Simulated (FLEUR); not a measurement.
# AlCo3 (Pm-3m) in FLEUR: notebook, part 2 of 2

FLEUR MaX-R8.1 (later development tree).

### Step 3. Equation of state, r2SCAN, collinear spin, ferromagnetic start, 11.42 Å³/atom

Changes to inp.xml since step 2:

```diff
@@ -6,3 +6,3 @@
    <calculationSetup>
-      <cutoffs Kmax="4.43" Gmax="13.7" GmaxXC="13.7" numbands="0"/>
+      <cutoffs Kmax="4.56" Gmax="14.1" GmaxXC="14.1" numbands="0"/>
       <scfLoop itmax="80" minDistance="0.0001" maxIterBroyd="30" imix="Anderson" alpha="0.05" precondParam="0.0" spinf="2.0" sdNocoIR="T"/>
@@ -27,3 +27,3 @@
       <xi:include xmlns:xi="http://www.w3.org/2001/XInclude" href="sym.xml"> </xi:include>
-      <bulkLattice scale="1.0">
+      <bulkLattice scale="1.0000000000">
          <bravaisMatrix>
@@ -37,3 +37,3 @@
       <species name="Cobalt (Co2.001" element="Co" atomicNumber="27">
-         <mtSphere radius="2.21" gridPoints="731" logIncrement="0.017"/>
+         <mtSphere radius="2.15" gridPoints="731" logIncrement="0.017"/>
          <atomicCutoffs lmax="9" lnonsphr="9"/>
@@ -53,3 +53,3 @@
       <species name="Aluminum (Al)" element="Al" atomicNumber="13">
-         <mtSphere radius="2.21" gridPoints="731" logIncrement="0.016"/>
+         <mtSphere radius="2.15" gridPoints="731" logIncrement="0.016"/>
          <atomicCutoffs lmax="9" lnonsphr="9"/>
```

Potentials or basis: all-electron, FLAPW.

Run with:

```console
$ inpgen -f crystal.txt -profile fastHighL
$ # inp.xml edited to the form shown
$ fleur_MPI
```

What it wrote:

```text
Welcome to FLEUR        (www.flapw.de)
      MaX-Release 8.1          (www.max-centre.eu)
 func_ids         498         497         498         497
 MetaGGA potential functional detected - V_tau will be computed
 Auxiliary Potential for radial basis: exchange=         117  correlation=         130
The functional 'Re-regularized SCAN exchange by Furness et al' is an exchange functional, it belongs to the 'MGGA' family and is defined in the reference(s):
[1] J. W. Furness, A. D. Kaplan, J. Ning, J. P. Perdew, and J. Sun.,  J. Phys. Chem. Lett. 11, 8208-8215 (2020)
[2] J. W. Furness, A. D. Kaplan, J. Ning, J. P. Perdew, and J. Sun.,  J. Phys. Chem. Lett. 11, 9248-9248 (2020)
The functional 'Re-regularized SCAN correlation by Furness et al' is a correlation functional, it belongs to the 'MGGA' family and is defined in the reference(s):
[1] J. W. Furness, A. D. Kaplan, J. Ning, J. P. Perdew, and J. Sun.,  J. Phys. Chem. Lett. 11, 8208-8215 (2020)
[2] J. W. Furness, A. D. Kaplan, J. Ning, J. P. Perdew, and J. Sun.,  J. Phys. Chem. Lett. 11, 9248-9248 (2020)
 Using same functional for VXC and EXC

 ========== k-point set info ==========
 Selected k-point list: default-1
 k-point list type: mesh
 8 x 8 x 8
 Number of k points: 35

[... 16 lines left out ...]
 Using auxiliary GGA potential for the first iteration of MetaGGA calculation.
 Reset of history
 Reset of history
 Iteration:     1   Distance:      25.60488233 me/bohr^3
The functional 'Hammer, Hansen, and Norskov' is an exchange functional, it belongs to the 'GGA' family and is defined in the reference(s):
[1] B. Hammer, L. B. Hansen, and J. K. Nørskov.,  Phys. Rev. B 59, 7413 (1999)
The functional 'Perdew, Burke & Ernzerhof' is a correlation functional, it belongs to the 'GGA' family and is defined in the reference(s):
[1] J. P. Perdew, K. Burke, and M. Ernzerhof.,  Phys. Rev. Lett. 77, 3865 (1996)
[2] J. P. Perdew, K. Burke, and M. Ernzerhof.,  Phys. Rev. Lett. 78, 1396 (1997)
 Using same functional for VXC and EXC
 Iteration:     2   Distance:      24.19721416 me/bohr^3
The functional 'Hammer, Hansen, and Norskov' is an exchange functional, it belongs to the 'GGA' family and is defined in the reference(s):
[1] B. Hammer, L. B. Hansen, and J. K. Nørskov.,  Phys. Rev. B 59, 7413 (1999)
The functional 'Perdew, Burke & Ernzerhof' is a correlation functional, it belongs to the 'GGA' family and is defined in the reference(s):
[1] J. P. Perdew, K. Burke, and M. Ernzerhof.,  Phys. Rev. Lett. 77, 3865 (1996)
[2] J. P. Perdew, K. Burke, and M. Ernzerhof.,  Phys. Rev. Lett. 78, 1396 (1997)
 Using same functional for VXC and EXC
 Iteration:     3   Distance:      22.86422985 me/bohr^3
The functional 'Hammer, Hansen, and Norskov' is an exchange functional, it belongs to the 'GGA' family and is defined in the reference(s):
[1] B. Hammer, L. B. Hansen, and J. K. Nørskov.,  Phys. Rev. B 59, 7413 (1999)
[... 208 lines left out ...]
The functional 'Hammer, Hansen, and Norskov' is an exchange functional, it belongs to the 'GGA' family and is defined in the reference(s):
[1] B. Hammer, L. B. Hansen, and J. K. Nørskov.,  Phys. Rev. B 59, 7413 (1999)
The functional 'Perdew, Burke & Ernzerhof' is a correlation functional, it belongs to the 'GGA' family and is defined in the reference(s):
[1] J. P. Perdew, K. Burke, and M. Ernzerhof.,  Phys. Rev. Lett. 77, 3865 (1996)
[2] J. P. Perdew, K. Burke, and M. Ernzerhof.,  Phys. Rev. Lett. 78, 1396 (1997)
 Using same functional for VXC and EXC
 Iteration:    34   Distance:       0.00012113 me/bohr^3
The functional 'Hammer, Hansen, and Norskov' is an exchange functional, it belongs to the 'GGA' family and is defined in the reference(s):
[1] B. Hammer, L. B. Hansen, and J. K. Nørskov.,  Phys. Rev. B 59, 7413 (1999)
The functional 'Perdew, Burke & Ernzerhof' is a correlation functional, it belongs to the 'GGA' family and is defined in the reference(s):
[1] J. P. Perdew, K. Burke, and M. Ernzerhof.,  Phys. Rev. Lett. 77, 3865 (1996)
[2] J. P. Perdew, K. Burke, and M. Ernzerhof.,  Phys. Rev. Lett. 78, 1396 (1997)
 Using same functional for VXC and EXC
 Iteration:    35   Distance:       0.00007145 me/bohr^3

 ********************************************************************
 Run finished successfully
 Stop message:
   all done
 ********************************************************************
```

out.xml (last iteration):

```text
<iteration numberForCurrentRun="   35" overallNumber="   35">
         <energyParameters units="Htr">
            <atomicEP atomType="1" spin="1" branch="4s" branchLowest="-3.12" branchHighest="2.21" value="0.2195519576"/>
            <atomicEP atomType="1" spin="1" branch="4p" branchLowest="-1.76" branchHighest="2.85" value="0.3532059098"/>
            <atomicEP atomType="1" spin="1" branch="3d" branchLowest="-9.99" branchHighest="0.45" value="0.3032516946"/>
            <atomicEP atomType="1" spin="1" branch="4f" branchLowest="-9.99" branchHighest="3.99" value="0.6680119938"/>
[... 176 lines left out ...]
            <chargeDensity spin="1" distance="0.0000276672"/>
            <chargeDensity spin="2" distance="0.0000652106"/>
            <overallChargeDensity distance="0.0000702138"/>
            <spinDensity distance="0.0000714549"/>
         </densityConvergence>
      </iteration>
```

Wall time 6.4 min (1 thread of Intel Xeon 6975P-C (Granite Rapids), shared host); peak memory 0.14 GiB.

What came out:

* Free energy: -120377.5572 eV
* Band gap on the k mesh: none (metal or under the smearing width)
* Net moment: 4.35 μB per cell
* Site moments: Co +1.60; Al -0.12 μB
* Valence electrons inside the program's atomic spheres: Co 15.66; Al 9.29 (radii Co 2.15, Al 2.15 bohr)

Caveat: the meta-GGA is that of a development version, with a GGA for the radial functions and cores and without core tails.

### Step 4. Equation of state, r2SCAN, collinear spin, ferromagnetic start, 11.88 Å³/atom (volume scaled by 1.04)

Changes to inp.xml since step 3:

```diff
@@ -27,3 +27,3 @@
       <xi:include xmlns:xi="http://www.w3.org/2001/XInclude" href="sym.xml"> </xi:include>
-      <bulkLattice scale="1.0000000000">
+      <bulkLattice scale="1.0131594038">
          <bravaisMatrix>
```

Run with:

```console
$ inpgen -f crystal.txt -profile fastHighL
$ # inp.xml edited to the form shown
$ fleur_MPI
```

Run time: 8.9 min. Hardware: 1 thread of Intel Xeon 6975P-C (Granite Rapids), shared host; peak memory 0.13 GiB.

The run converged. Its results:

```
Free energy                                           : -120377.4995 eV
Band gap on the k mesh                                : none (metal or under the smearing width)
Net moment                                            : 4.63 μB per cell
Site moments                                          : Co +1.70; Al -0.11 μB
Valence electrons inside the program's atomic spheres : Co 15.61; Al 9.25 (radii Co 2.15, Al 2.15 bohr)
```

Caveat: the meta-GGA is that of a development version, with a GGA for the radial functions and cores and without core tails.

### Step 5. Equation of state, r2SCAN, collinear spin, ferromagnetic start, 12.11 Å³/atom (volume scaled by 1.06)

Changes to inp.xml since step 4:

```diff
@@ -27,3 +27,3 @@
       <xi:include xmlns:xi="http://www.w3.org/2001/XInclude" href="sym.xml"> </xi:include>
-      <bulkLattice scale="1.0131594038">
+      <bulkLattice scale="1.0196128224">
          <bravaisMatrix>
```

Run with:

```console
$ inpgen -f crystal.txt -profile fastHighL
$ # inp.xml edited to the form shown
$ fleur_MPI
```

It took 7.8 min on 1 thread of Intel Xeon 6975P-C (Granite Rapids), shared host; peak memory 0.14 GiB.

The run converged. Its results:

| Quantity | Value |
| --- | --- |
| Free energy | -120377.4496 eV |
| Band gap on the k mesh | none (metal or under the smearing width) |
| Net moment | 4.75 μB per cell |
| Site moments | Co +1.74; Al -0.12 μB |
| Valence electrons inside the program's atomic spheres | Co 15.58; Al 9.23 (radii Co 2.15, Al 2.15 bohr) |

Caveat: the meta-GGA is that of a development version, with a GGA for the radial functions and cores and without core tails.
